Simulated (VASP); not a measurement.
Crystal: Mo2N.

```
Mo N
1.0
     1.44078    0.83184    5.00210
    -1.44078    0.83184    5.00210
     0.00000   -1.66367    5.00210
Mo N
2 1
Cartesian
  0.0000 0.0000 11.3614
  0.0000 0.0000 3.6449
  0.0000 0.0000 0.0000
```

The cell comes from a database or a generator and needn't be the stable form of this composition.

| Item | Value |
| --- | --- |
| Program | VASP 6.6.1 |
| Task | single point |
| Functional | PBEsol |
| Potentials or basis | VASP PAW PBE potentials, release 64 (Mo_sv, N) |
| Cutoff | 520 eV |
| k mesh | 11 × 11 × 11 |
| Occupations | fermi-dirac, width 0.05 eV |
| Spin | no spin polarisation |

On this cell: pressure -6.5 GPa; largest force 0.251 eV/Å; band gap on the k mesh none (metal or under the smearing width).

The same run follows on a disturbed copy (atoms moved at random, drawn with an rms of 0.05 Å):

```
Mo N
1.0
     1.44078    0.83184    5.00210
    -1.44078    0.83184    5.00210
     0.00000   -1.66367    5.00210
Mo N
2 1
Direct
  0.75799 0.75760 0.75406
  0.23662 0.23205 0.26115
  0.01008 0.98800 0.00555
```

**Question.** What does the disturbed cell give?

**Answer.** The energy (extrapolated to zero smearing) moves by +2.7 meV/atom; pressure -5.9 GPa; largest force 0.389 eV/Å; band gap on the k mesh none (metal or under the smearing width).

Forces on the atoms (eV/Å):
```
Mo   0.119 -0.128  0.154
Mo   0.058  0.175  0.189
N   -0.177 -0.047 -0.343
```

Stress tensor (GPa, compression positive):
```
-5.52  0.24  0.30
 0.24 -3.55 -1.21
 0.30 -1.21 -8.75
```

Caveats: the PAW data sets were made with another functional, which shifts forces and pressure a little.

Time and hardware: of two timed runs behind this (PBEsol single point; inputs of 3 atoms), the shorter needed 2.4 min of wall time and the longer 8.6 min, on one MPI rank of Intel Xeon 6975P-C (Granite Rapids). Launch command: `mpirun -np 1 vasp_std > vasp.out`. The hosts were shared, so the times are rough.
